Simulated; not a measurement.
Runs of the program on LuN. It takes space group Fm-3m (No. 225, cubic). The conventional cell has a = 4.766 Å, b = 4.766 Å, c = 4.766 Å, α = 90.00°, β = 90.00°, γ = 90.00°. Lu (site symmetry m-3m) is surrounded by 6 N at 2.38 Å. N (site symmetry m-3m) has 6 Lu at 2.38 Å as nearest neighbours.

```csv
task,level,spin,cell,k mesh,points for each segment of the path,gap on the mesh (eV),pressure (GPa),relaxed volume (Å³/atom)
relaxation of cell and atoms,PBE0,off,relaxed,5 × 5 × 5,-,1.81,0.0,13.49
relaxation of cell and atoms,HSE03,off,relaxed,5 × 5 × 5,-,0.95,0.0,13.49
relaxation of cell and atoms,B3LYP,off,relaxed,5 × 5 × 5,-,1.68,0.0,13.82
single point,B3LYP,off,as given,5 × 5 × 5,-,1.62,3.9,-
band structure,HSE03,off,as given,5 × 5 × 5,4,0.96,-0.6,-
single point,HSE06,"SOC, no magnetisation",as given,4 × 4 × 4,-,(d),-0.6,-
single point,PBE0,off,as given,5 × 5 × 5,-,1.82,-0.6,-
single point,PBEsol0,off,as given,5 × 5 × 5,-,1.74,-5.1,-
single point,PBE0,"SOC, no magnetisation",as given,4 × 4 × 4,-,1.54,-0.6,-
relaxation of cell and atoms,HSE06,off,relaxed,5 × 5 × 5,-,1.13,0.0,13.48
band structure,HSE06,off,as given,5 × 5 × 5,4,(c),-0.7,-
relaxation of cell and atoms,PBEsol0,off,relaxed,5 × 5 × 5,-,(b),0.0,(a)
```

Alike in all rows: potentials or basis built-in PAW; cutoff (eV) 420; smearing fermi-dirac 0.05 eV; the mesh is coarse, so values aren't converged.

Q: Estimate the missing entries.

A: (a) 13.16; (b) 1.65; (c) 1.15; (d) 0.85.

Caveats: all runs use coarse meshes; the PAW data sets come from PBE, with cores solved anew for the run's functional, which leaves a small shift of forces and pressure; spin-orbit coupling is left out, which moves the levels of the heavy elements (some runs); odd divisions of the mesh miss points on the zone boundary, where band edges often lie, so the gap on the mesh can be too wide (some runs); the thresholds are loose for stress (some runs); the plane-wave basis is chosen anew once the cell has moved, so the energies of steps on either side of that aren't comparable (some runs); the k mesh misses the band edges, so the gap on the mesh is wider than the one along the path (some runs).

A k mesh can miss the band edges, and rows without SOC leave out spin-orbit coupling on Lu.

Time and hardware: 12 timed runs behind this (inputs of 2 atoms) took 10 to 76 s of wall time each (median 39 s), on 2 threads of AMD EPYC 7R13 (Zen 3) or Arm Neoverse V1, plus one NVIDIA H100 GPU for 8 of the runs. For example: PBEsol0 single point, 10 s on one NVIDIA H100 GPU, with 2 threads; PBE0 single point, 13 s on 2 threads; HSE03 cell relaxation, 35 s on one NVIDIA H100 GPU, with 2 threads; HSE06 band structure, 42 s on one NVIDIA H100 GPU, with 2 threads; PBE0 single point with spin-orbit coupling, 57 s on one NVIDIA H100 GPU, with 2 threads; PBEsol0 cell relaxation, 76 s on 2 threads. This isn't a like-for-like benchmark. The hosts were shared with other jobs. The program was a development build.
